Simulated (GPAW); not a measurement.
CdSe (Cadmoselite): equation of state with PBE

Crystal: CdSe (Cadmoselite).

```xyz
4
Lattice="4.3000 0.0000 0.0000 -2.1500 3.7239 0.0000 0.0000 0.0000 7.0200" Properties=species:S:1:pos:R:3 pbc="T T T"
Cd    2.1500    1.2413    3.5100
Cd    0.0000    2.4826    0.0000
Se    2.1500    1.2413    6.2127
Se    0.0000    2.4826    2.7027
```

```json
{"Program": "GPAW 26.7.0", "Task": "equation of state", "Functional": "PBE", "Potentials or basis": "GPAW PAW data sets (gpaw-data 1.2.1)", "Cutoff": "600 eV", "Basis": "pw", "k mesh": "7 × 7 × 4", "Occupations": "fermi-dirac, width 0.05 eV", "Spin": "no spin polarisation", "Maxiter": "150", "Eos scales": "[0.94, 0.96, 0.98, 1.0, 1.02, 1.04, 1.06]"}
```

```yaml
Equilibrium_volume: "29.69 Å³/atom (rough: see the caveat)"
Bulk_modulus_at_fixed_shape_and_positions: 45 GPa (rough)
```

Energy against volume, from the lowest point:
```csv
volume (Å³/atom),energy (meV/atom)
26.416,63.00
26.978,41.50
27.540,25.04
28.102,13.10
28.665,5.22
29.227,0.98
29.789,0.00
```

It took 4.9 min on 1 thread of Arm Neoverse V2 (shared host), peak memory 0.39 GiB.

Caveat: the minimum lies near or beyond the end of the volumes run; the cell was scaled at fixed shape and fractional positions, which overstates the stiffness of a crystal with free parameters, most of all of layers and chains.
